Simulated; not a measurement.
# BeCo (Pm-3m): further runs

The runs below take BeCo through relaxation of cell and atoms, with PBEsol.

Program: an electronic-structure code. These are calculated values, not measurements. Logs are shortened: lines on timing, memory, paths and dates and some standing lists are left out, and cuts for length are marked.

## 1. Starting point

Symmetry: Pm-3m, No. 221, cubic system. Conventional cell: a = 2.606 Å, b = 2.606 Å, c = 2.606 Å, α = 90.00°, β = 90.00°, γ = 90.00°. Co (site symmetry m-3m) has 8 Be at 2.26 Å as nearest neighbours. Be (site symmetry m-3m) has 8 Co at 2.26 Å as nearest neighbours.

## 2. Relaxation of cell and atoms, PBEsol, collinear spin, ferromagnetic start

The input, input.yaml:

```yaml
crystal:
  lattice:
    - [2.606, 0.0, 0.0]
    - [0.0, 2.606, 0.0]
    - [0.0, 0.0, 2.606]
  atoms:
    - { symbol: Co, position: [0.5, 0.5, 0.5], spin: 2.0 }
    - { symbol: Be, position: [0.0, 0.0, 0.0] }
hamiltonian:
  xc: pbesol
  pseudopotentials: { kind: paw }
magnetization:
  spin_polarized: true
kpoints:
  mp_grid: { grid: [10, 10, 10] }
scf:
  occupations: { method: fermi_dirac, width: 0.05 }
output:
  forces: true
  stress: true
  eigenvalues: true
  write_density: true
  write_potential: true
  elf: true
  volumetric_format: npy
relax:
  f_tol: 0.01
  max_steps: 40
  cell: { stress_tol: 0.05 }
```

Potentials or basis: built-in PAW.

Started as:

```
dft run input.yaml --threads 2 --pin off --max-ram 5632MiB --backend cpu --events-out ev --progress --plain --runs-dir out
```

Log:

```text
Warning: RAYON_NUM_THREADS=2 ignored (pool sized by the plan → 2); use --threads N
Engine: dft, x86_64-unknown-linux-gnu
Pseudopotentials: kind: paw
Pseudopotential: Co, paw, valence charge 17, recommended cutoff 420 eV (normal), Co.paw
Pseudopotential: Be, paw, valence charge 2, recommended cutoff 420 eV (normal), Be.paw
Functional definition: PBEsol
  exchange = pbesol_x
  correlation = pbesol_c
Crystal: 2 atoms, lattice volume = 17.698 Å³
Basis set: ecut = 420 eV, 341 PW (Γ), exchange–correlation on 36×36×36 points (8 copies of the dense FFT grid, shifted against one another)
Bands: 15, of which v1, the nominal top of the filled ones, is band 10 counted from 1 (9 counted from 0)
Symmetry: 48 space group operations
Space group: Pm-3m (ITA 221), of the structure as read, at distance tolerance 2.6e-5 Å
Magnetic group: BNS 221.92 (UNI 1594), of the structure as read, at distance tolerance 2.6e-5 Å
k-points: 56 of 1000
Non-local potential: Co, projectors of the file, l = 0: 3, l = 1: 2, l = 2: 3, l = 3: 1
Non-local potential: Be, projectors of the file, l = 0: 2, l = 1: 2, l = 2: 1
PAW form: soft (Blöchl's): semilocal exchange-correlation on the pseudo side does not see the compensation charge
PAW frozen core: Co, regenerated for the run's functional, and the local potential with it (the file was generated under x = pbe(κ = 0.804, μ = 0.2195149727645171), c = pbe(β = 0.06672455060314922))
PAW frozen core: Be, regenerated for the run's functional, and the local potential with it (the file was generated under x = pbe(κ = 0.804, μ = 0.2195149727645171), c = pbe(β = 0.06672455060314922))
PAW one-centre angular grid: Co, 590 points (default); XC on 64 Gauss nodes
PAW one-centre angular grid: Be, 110 points (default); XC on 64 Gauss nodes
Initial density: superposition of atomic densities (chi_scale 0.1, normalization cell)
Starting moments: Σ|m| = 2 μB on 1 of 2 sites
Initial wavefunctions: pseudopotential atomic-orbital guess
Functional: x = pbesol(κ = 0.804, μ = 0.12345679012345678), c = pbesol(β = 0.046)
SCF iter   1: F=—  HF=-5183.920624 eV  |F-HF|=—  |Δ(HF+E_count)|=         —  Δρ=1.17e-1 (↑1.17e-1 ↓7.13e-2)  dr2=4.11e0  dr2_m=1.29e-1  M=1.448 μB ∫|m|=1.685 μB  β_m=0.30  ethr=3.10e-3  ⟨swp⟩=5.1  Hψ=8123  notcnv=0
Mixer restart at iter 1: flushing history
preconditioner: auto → none  [metal: Δε(μ)=0.035 eV  Ē_g=11.190 eV  σ=0.050 eV  W_gap=0.17  n_scr=6 (ndim 8)  ℏωp=29.3 eV  f_vac=0.000  D(μ)=1.82/eV (n_scr^D=26)  sad-step TF]
SCF iter   2: F=—  HF=-5182.581261 eV  |F-HF|=—  |Δ(HF+E_count)|=    1.34e0  Δρ=3.26e-2 (↑3.26e-2 ↓2.05e-2)  dr2=1.14e-1  dr2_m=9.77e-2  M=1.377 μB ∫|m|=1.617 μB  β_m=0.32  ethr=3.10e-3  ⟨swp⟩=2.6  Hψ=3939  notcnv=0  defer=83
SCF iter   3: F=—  HF=-5183.011120 eV  |F-HF|=—  |Δ(HF+E_count)|=         —  Δρ=1.34e-1 (↑1.34e-1 ↓8.28e-2)  dr2=4.45e-1  dr2_m=1.87e0  M=0.705 μB ∫|m|=0.829 μB  β_m=1.00  ethr=5.98e-4  ⟨swp⟩=2.6  Hψ=3053  notcnv=0  defer=84
Mixer restart at iter 3: flushing history
SCF iter   4: F=—  HF=-5185.264191 eV  |F-HF|=—  |Δ(HF+E_count)|=    2.25e0  Δρ=1.98e-1 (↑1.49e-1 ↓1.98e-1)  dr2=1.39e1  dr2_m=1.13e-1  M=0.485 μB ∫|m|=0.599 μB  β_m=0.32  ethr=2.63e-4  ⟨swp⟩=4.1  Hψ=4637  notcnv=0  defer=85
SCF iter   5: F=—  HF=-5184.979323 eV  |F-HF|=—  |Δ(HF+E_count)|=   2.85e-1  Δρ=1.21e-1 (↑1.21e-1 ↓7.99e-2)  dr2=3.90e0  dr2_m=7.06e-2  M=0.508 μB ∫|m|=0.596 μB  β_m=0.27  ethr=2.63e-4  ⟨swp⟩=3.9  Hψ=5569  notcnv=0  defer=92
SCF iter   6: F=—  HF=-5183.916858 eV  |F-HF|=—  |Δ(HF+E_count)|=    1.06e0  Δρ=1.84e-2 (↑1.20e-2 ↓1.84e-2)  dr2=3.77e-2  dr2_m=3.23e-2  M=0.523 μB ∫|m|=0.613 μB  β_m=0.53  ethr=2.63e-4  ⟨swp⟩=3.1  Hψ=4635  notcnv=0  defer=101
SCF iter   7: F=—  HF=-5183.966842 eV  |F-HF|=—  |Δ(HF+E_count)|=   5.00e-2  Δρ=1.69e-2 (↑2.70e-3 ↓1.69e-2)  dr2=2.52e-2  dr2_m=1.42e-2  M=0.483 μB ∫|m|=0.561 μB  β_m=0.40  ethr=1.98e-4  ⟨swp⟩=2.9  Hψ=3963  notcnv=0  defer=100
SCF iter   8: F=—  HF=-5183.969819 eV  |F-HF|=—  |Δ(HF+E_count)|=   2.98e-3  Δρ=9.99e-3 (↑3.98e-3 ↓9.99e-3)  dr2=3.67e-3  dr2_m=7.68e-3  M=0.475 μB ∫|m|=0.550 μB  β_m=0.38  ethr=1.33e-4  ⟨swp⟩=2.2  Hψ=2319  notcnv=0  defer=100
SCF iter   9: F=—  HF=-5183.969947 eV  |F-HF|=—  |Δ(HF+E_count)|=   1.28e-4  Δρ=2.48e-3 (↑1.80e-3 ↓2.48e-3)  dr2=6.95e-5  dr2_m=7.32e-4  M=0.449 μB ∫|m|=0.517 μB  β_m=0.69  ethr=1.93e-5  ⟨swp⟩=2.4  Hψ=3097  notcnv=0  defer=100
SCF iter  10: F=—  HF=-5183.969695 eV  |F-HF|=—  |Δ(HF+E_count)|=   2.52e-4  Δρ=1.06e-3 (↑6.13e-4 ↓1.06e-3)  dr2=3.45e-4  dr2_m=1.38e-5  M=0.442 μB ∫|m|=0.506 μB  β_m=0.78  ethr=3.66e-7  ⟨swp⟩=2.0  Hψ=2900  notcnv=0  defer=100
SCF iter  11: F=—  HF=-5183.969886 eV  |F-HF|=—  |Δ(HF+E_count)|=   1.92e-4  Δρ=2.65e-4 (↑8.24e-5 ↓2.65e-4)  dr2=1.24e-5  dr2_m=2.38e-6  M=0.445 μB ∫|m|=0.509 μB  β_m=0.89  ethr=3.66e-7  ⟨swp⟩=2.6  Hψ=2757  notcnv=0  defer=100
SCF iter  12: F=—  HF=-5183.969894 eV  |F-HF|=—  |Δ(HF+E_count)|=   8.11e-6  Δρ=1.72e-5 (↑2.85e-6 ↓1.72e-5)  dr2=4.33e-8  dr2_m=1.11e-8  M=0.446 μB ∫|m|=0.510 μB  β_m=0.95  ethr=6.53e-8  ⟨swp⟩=2.1  Hψ=2303  notcnv=0  defer=100
SCF iter  13: F=—  HF=-5183.969894 eV  |F-HF|=—  |Δ(HF+E_count)|=   1.10e-8  Δρ=7.40e-6 (↑7.40e-6 ↓4.81e-6)  dr2=1.78e-9  dr2_m=5.83e-9  M=0.446 μB ∫|m|=0.510 μB  β_m=0.91  ethr=2.28e-10  ⟨swp⟩=2.0  Hψ=2390  notcnv=0  defer=100
[... 65 lines left out ...]
SCF iter   6: F=—  HF=-5183.992874 eV  |F-HF|=—  |Δ(HF+E_count)|=   1.03e-7  Δρ=1.80e-5 (↑6.22e-6 ↓1.80e-5)  dr2=2.84e-8  dr2_m=2.11e-8  M=0.394 μB ∫|m|=0.445 μB  β_m=0.79  ethr=1.14e-10  ⟨swp⟩=2.2  Hψ=2143  notcnv=0
SCF iter   7: F=—  HF=-5183.992874 eV  |F-HF|=—  |Δ(HF+E_count)|=   1.20e-7  Δρ=1.86e-5 (↑1.86e-5 ↓7.22e-6)  dr2=1.88e-8  dr2_m=2.50e-8  M=0.394 μB ∫|m|=0.445 μB  β_m=0.68  ethr=1.14e-10  ⟨swp⟩=1.9  Hψ=2290  notcnv=0
SCF iter   8: F=—  HF=-5183.992874 eV  |F-HF|=—  |Δ(HF+E_count)|=   4.38e-8  Δρ=2.38e-6 (↑2.38e-6 ↓1.89e-6)  dr2=2.39e-9  dr2_m=2.14e-11  M=0.394 μB ∫|m|=0.445 μB  β_m=0.84  ethr=9.90e-11  ⟨swp⟩=2.4  Hψ=2556  notcnv=0
SCF iter   9: F=—  HF=-5183.992874 eV  |F-HF|=—  |Δ(HF+E_count)|=   7.42e-9  Δρ=1.08e-6 (↑4.12e-7 ↓1.08e-6)  dr2=5.22e-11  dr2_m=8.32e-11  M=0.394 μB ∫|m|=0.445 μB  β_m=0.92  ethr=1.26e-11  ⟨swp⟩=2.0  Hψ=2752  notcnv=0
SCF iter  10: F=—  HF=-5183.992874 eV  |F-HF|=—  |Δ(HF+E_count)|=  1.89e-10  Δρ=6.79e-8 (↑1.91e-8 ↓6.79e-8)  dr2=1.01e-12  dr2_m=1.08e-13  M=0.394 μB ∫|m|=0.445 μB  β_m=0.96  ethr=1.00e-12  ⟨swp⟩=1.7  Hψ=2005  notcnv=0
SCF iter  11: F=-5183.992874 eV  HF=-5183.992874 eV  |F-HF|=9.09e-13  |Δ(HF+E_count)|=  9.09e-13  Δρ=4.73e-8 (↑2.84e-8 ↓4.73e-8)  dr2=6.18e-13  dr2_m=1.80e-14  M=0.394 μB ∫|m|=0.445 μB  ethr=1.00e-12  ⟨swp⟩=3.6  Hψ=5857  notcnv=0
SCF 5 converged in 11 iterations: F = -5183.992874 eV  dr2 = 6.18e-13
relax step   5: F+E_penalty+E_count = -5183.99287369 eV  Δ(F+E_penalty+E_count) = +4.606e-4 eV  max|allowed force component| = 1.511e-28 eV/Å  Δτ_max = 0.0000 Å  P = -0.047 GPa  Ω = 16.904 Å³  stress off target by 4.69e-2 GPa  SCF on the basis re-selected at this cell (its energy is not comparable with the rows above)  (11 SCF iters)
basis re-selected at this cell: Δ(F+E_penalty+E_count) = +4.606e-4 eV, ΔP = -0.046 GPa vs the last step (what re-selecting the basis moved, of the pressure what is left beyond the Pulay correction that the steps carried, after the strain that the cell walked since its last selection, with what the two solves' SCF thresholds leave and, on support functions, any second-order correction that the steps lacked; it is no measure of the basis error at this ecutwfc). This SCF's stress stands 4.69e-2 GPa from its target on what of the cell is left free (relax.cell.stress_tol is 5.00e-2 GPa) and its largest allowed force component is 1.51e-28 eV/Å (relax.f_tol is 1.00e-2 eV/Å): within both
SCF converged after 11 iterations
Magnetization: 0.3939 μB (9.6969 up, 9.3031 down)
Absolute magnetization: 0.4448 μB (∫|ρ↑−ρ↓|, with the PAW one-centre terms)
Spin contamination: 0.0024 ħ² per cell (⟨S²⟩ above its minimum at these occupations)
Per-site moments (μB) at R_I (Å): [(0.4090028824411097, 0.9168247399131934), (-0.015850031829439584, 0.9168247399131934)]
Free energy (F): -5183.992874 eV
Harris-Foulkes:  -5183.992874 eV  (|F-HF|=9.09e-13)
Internal energy: -5183.978349 eV  (E = F + TS)
E sigma→0 (E₀):  -5183.985611 eV
Entropy (-TS):   -0.014525 eV (-7.262 meV/atom)
Fermi energy:    15.119933 eV
--- Per-component energies (eV) ---
  E_band       = -274.304021
  E_kinetic    = 479.781522
  E_local      = -3342.293894  (includes V_loc(G=0)·N_el)
  E_nonlocal   = 460.392930
  E_hartree    = 1422.905491
  E_xc         = -179.114673
  E_vxc        = -227.620798  (∫ρ·V_xc dr)
  E_paw        = -1540.683723  (= ΣΔE_a)
  E_vpaw       = -490.374920  (= ΣTr[D̂ρ^β])
  E_aug_tail   = 0.000095  (compensation charges beyond the density's cutoff)
  E_ewald      = -2485.164050
  E_core_change = 0.197951  (= ΣΔE_core)
  E_smearing   = -0.014525  (= −TS)
  E_closure    = -0.000000  (closes the sum)
  Σ components = -5183.992874   (vs F -5183.992874, Δ=0.00e0)
--- Forces (eV/Å), atoms counted from 1 ---
  atom   1  Co    -0.00000000    -0.00000000     0.00000000
  atom   2  Be    -0.00000000     0.00000000    -0.00000000
  max |Σ_I F_I| component: 3.04e-28 eV/Å
--- Stress (GPa, compression-positive) ---
       -0.046934      -0.000000       0.000000
       -0.000000      -0.046934       0.000000
       -0.000000       0.000000      -0.046934
  P = ⅓ Tr σ = -0.0469 GPa (-0.469 kbar)
--- Band table (eV; the first three rows and the last of 112) ---
  k-point 0 ↑: bands = ["-79.3263", "-42.6870", "-42.6870", "-42.6870", "5.3084", "12.1282", "12.1282", "14.8704", "14.8704", "14.8704", "22.9598", "22.9598", "22.9598", "30.6280", "30.6280"]
  k-point 1 ↑: bands = ["-79.3251", "-42.6998", "-42.6859", "-42.6859", "5.5165", "12.1538", "12.1747", "14.7235", "14.7235", "14.8803", "21.8777", "23.3071", "23.3071", "30.6346", "31.8371"]
  k-point 2 ↑: bands = ["-79.3218", "-42.7334", "-42.6830", "-42.6830", "6.1214", "12.1733", "12.2988", "14.3721", "14.3721", "14.9062", "19.8293", "24.2577", "24.2577", "30.6536", "33.9550"]
  k-point 55 ↓: bands = ["-78.8070", "-42.3230", "-42.3230", "-42.3230", "11.1686", "11.1686", "11.1686", "16.0376", "16.0376", "21.9474", "21.9474", "21.9474", "22.7836", "22.7836", "22.7836"]
--- Relaxed structure (4 steps of the walk, 4 accepted, 1 SCFs on fresh bases) ---
  F+E_penalty+E_count = -5183.99287369 eV   max|allowed force component| = 1.511e-28 eV/Å   (the final SCF, on the basis selected at the relaxed cell)
  cell:  # Å, volume = 16.9042 Å³
    - [2.5664436867325615, -9.388908478887775e-34, 1.2438297557500897e-34]
    - [-6.821001886371459e-34, 2.5664436867325615, -3.2098832406453924e-35]
    - [2.527783052008247e-34, -3.2098832406453924e-35, 2.5664436867325615]
  atoms:
    - { symbol: Co, position: [0.5000000000000001, 0.5000000000000001, 0.5000000000000001] }
    - { symbol: Be, position: [6.721500692271764e-47, 5.77372513072573e-37, 3.849150087057132e-37] }
```

Wall time 5.4 s (2 threads of Intel Xeon 6975P-C (Granite Rapids), shared host); peak memory 0.34 GiB.

What came out:

```
Free energy                            : -5183.9929 eV
Relaxed volume                         : 8.45 Å³/atom
Relaxed cell                           : a = 2.566 Å, b = 2.566 Å, c = 2.566 Å, α = 90.00°, β = 90.00°, γ = 90.00°
Space group after relaxing (to 0.05 Å) : Pm-3m (No. 221)
Energy gained by relaxing              : 11.5 meV/atom
Ionic steps                            : 5
Pressure after relaxing                : 0.0 GPa
Band gap on the k mesh                 : none (metal or under the smearing width)
Net moment                             : 0.39 μB per cell
Absolute moment                        : 0.44 μB per cell
Site moments                           : Co +0.41; Be -0.02 μB
```

The path:
```tsv
step	energy change (eV)	largest force (eV/Å)	volume (Å³)
1	0.0000	0.0000	17.70
2	-0.0175	0.0000	17.29
3	-0.0234	0.0000	16.88
4	-0.0234	0.0000	16.90
5	-0.0230	0.0000	16.90
```

Final structure:
```yaml
crystal:
  lattice:
    - [2.56644, 0.00000, 0.00000]
    - [0.00000, 2.56644, 0.00000]
    - [0.00000, 0.00000, 2.56644]
  atoms:
    - { symbol: Co, position: [0.50000, 0.50000, 0.50000] }
    - { symbol: Be, position: [0.00000, 0.00000, 0.00000] }
```

Caveat: the plane-wave basis is chosen anew once the cell has moved, so the energies of steps on either side of that aren't comparable; the PAW data sets come from PBE, with cores solved anew for the run's functional, which leaves a small shift of forces and pressure.

## 3. Relaxation of cell and atoms, PBEsol, collinear spin, ferromagnetic start, target pressure 2 GPa, at which the enthalpy is minimised

Edit input.yaml of step 2 so:

```diff
@@ -21,6 +21,2 @@
   eigenvalues: true
-  write_density: true
-  write_potential: true
-  elf: true
-  volumetric_format: npy
 relax:
@@ -28,2 +24,2 @@
   max_steps: 40
-  cell: { stress_tol: 0.05 }
+  cell: { stress_tol: 0.05, p_target: 2.0 }
```

Potentials or basis: built-in PAW.

Started as:

```
dft run input.yaml --threads 2 --pin off --max-ram 5632MiB --backend cpu --events-out ev --progress --plain --runs-dir out
```

Log:

```text
Warning: RAYON_NUM_THREADS=2 ignored (pool sized by the plan → 2); use --threads N
[... 7 set-up lines as earlier in the session ...]
Crystal: 2 atoms, lattice volume = 17.698 Å³
Basis set: ecut = 420 eV, 341 PW (Γ), exchange–correlation on 36×36×36 points (8 copies of the dense FFT grid, shifted against one another)
Bands: 15, of which v1, the nominal top of the filled ones, is band 10 counted from 1 (9 counted from 0)
[... 2 set-up lines as earlier in the session ...]
Magnetic group: BNS 221.92 (UNI 1594), of the structure as read, at distance tolerance 2.6e-5 Å
k-points: 56 of 1000
[... 8 set-up lines as earlier in the session ...]
[... 134 lines left out ...]
  E_xc         = -179.281890
  E_vxc        = -227.840147  (∫ρ·V_xc dr)
  E_paw        = -1540.750203  (= ΣΔE_a)
  E_vpaw       = -490.500834  (= ΣTr[D̂ρ^β])
  E_aug_tail   = 0.000079  (compensation charges beyond the density's cutoff)
  E_ewald      = -2493.037435
  E_core_change = 0.197951  (= ΣΔE_core)
  E_smearing   = -0.014496  (= −TS)
  E_closure    = -0.000000  (closes the sum)
  Σ components = -5183.991914   (vs F -5183.991914, Δ=0.00e0)
--- Forces (eV/Å), atoms counted from 1 ---
  atom   1  Co     0.00000000     0.00000000     0.00000000
  atom   2  Be    -0.00000000    -0.00000000     0.00000000
  max |Σ_I F_I| component: 3.14e-29 eV/Å
--- Stress (GPa, compression-positive) ---
        1.999668      -0.000000       0.000000
        0.000000       1.999668      -0.000000
        0.000000       0.000000       1.999668
  P = ⅓ Tr σ = 1.9997 GPa (19.997 kbar)
--- Band table (eV; the first three rows and the last of 112) ---
  k-point 0 ↑: bands = ["-79.1536", "-42.5128", "-42.5128", "-42.5128", "5.4293", "12.2688", "12.2688", "15.0526", "15.0526", "15.0526", "23.1790", "23.1790", "23.1790", "30.8916", "30.8916"]
  k-point 1 ↑: bands = ["-79.1523", "-42.5261", "-42.5116", "-42.5116", "5.6386", "12.2951", "12.3160", "14.9033", "14.9033", "15.0626", "22.0947", "23.5297", "23.5297", "30.8959", "32.1072"]
  k-point 2 ↑: bands = ["-79.1489", "-42.5609", "-42.5086", "-42.5086", "6.2465", "12.3161", "12.4419", "14.5463", "14.5463", "15.0890", "20.0416", "24.4891", "24.4891", "30.9077", "34.2474"]
  k-point 55 ↓: bands = ["-78.6481", "-42.1677", "-42.1677", "-42.1677", "11.2878", "11.2878", "11.2878", "16.2156", "16.2156", "22.1674", "22.1674", "22.1674", "23.0150", "23.0150", "23.0150"]
--- Relaxed structure (5 steps of the walk, 5 accepted, 2 SCFs on fresh bases) ---
  F+E_penalty+E_count = -5183.99191417 eV   max|allowed force component| = 1.588e-29 eV/Å   (the final SCF, on the basis selected at the relaxed cell)
  cell:  # Å, volume = 16.7446 Å³
    - [2.5583384731295804, -1.123459134225887e-34, -4.172848212839011e-34]
    - [-3.6913657267422018e-34, 2.5583384731295804, -6.419766481290785e-35]
    - [1.6049416203226964e-34, 0.0, 2.5583384731295804]
  atoms:
    - { symbol: Co, position: [0.5, 0.5, 0.5] }
    - { symbol: Be, position: [-1.3723063913388182e-46, 5.773725130564693e-37, 3.8491500870641335e-37] }
```

Run time: 7 s. Hardware: 2 threads of Intel Xeon 6975P-C (Granite Rapids), shared host; peak memory 0.35 GiB.

Results:

| Item | Value |
| --- | --- |
| Free energy | -5183.9919 eV |
| Relaxed volume | 8.37 Å³/atom |
| Relaxed cell | a = 2.558 Å, b = 2.558 Å, c = 2.558 Å, α = 90.00°, β = 90.00°, γ = 90.00° |
| Space group after relaxing (to 0.05 Å) | Pm-3m (No. 221) |
| Energy change on relaxing (the enthalpy is what falls) | -11.0 meV/atom |
| Ionic steps | 7 |
| Pressure after relaxing | 2.0 GPa |
| Band gap on the k mesh | none (metal or under the smearing width) |
| Net moment | 0.38 μB per cell |
| Absolute moment | 0.43 μB per cell |
| Site moments | Co +0.40; Be -0.02 μB |

The path:
| step | energy change (eV) | largest force (eV/Å) | volume (Å³) |
| --- | --- | --- | --- |
| 1 | 0.0000 | 0.0000 | 17.70 |
| 2 | -0.0199 | 0.0000 | 17.20 |
| 3 | -0.0221 | 0.0000 | 16.71 |
| 4 | -0.0226 | 0.0000 | 16.75 |
| 5 | -0.0221 | 0.0000 | 16.75 |
| 6 | -0.0220 | 0.0000 | 16.74 |
| 7 | -0.0220 | 0.0000 | 16.74 |

Final structure:
```cif
data_structure
_symmetry_space_group_name_H-M 'P 1'
_symmetry_Int_Tables_number 1
_cell_length_a 2.5583
_cell_length_b 2.5583
_cell_length_c 2.5583
_cell_angle_alpha 90.000
_cell_angle_beta 90.000
_cell_angle_gamma 90.000
_cell_volume 16.74
loop_
_atom_site_label
_atom_site_type_symbol
_atom_site_fract_x
_atom_site_fract_y
_atom_site_fract_z
_atom_site_occupancy
Co1 Co 0.50000 0.50000 0.50000 1
Be1 Be 0.00000 0.00000 0.00000 1
```

Caveat: the plane-wave basis is chosen anew once the cell has moved, so the energies of steps on either side of that aren't comparable; the PAW data sets come from PBE, with cores solved anew for the run's functional, which leaves a small shift of forces and pressure.

[end of part 1 of 2]
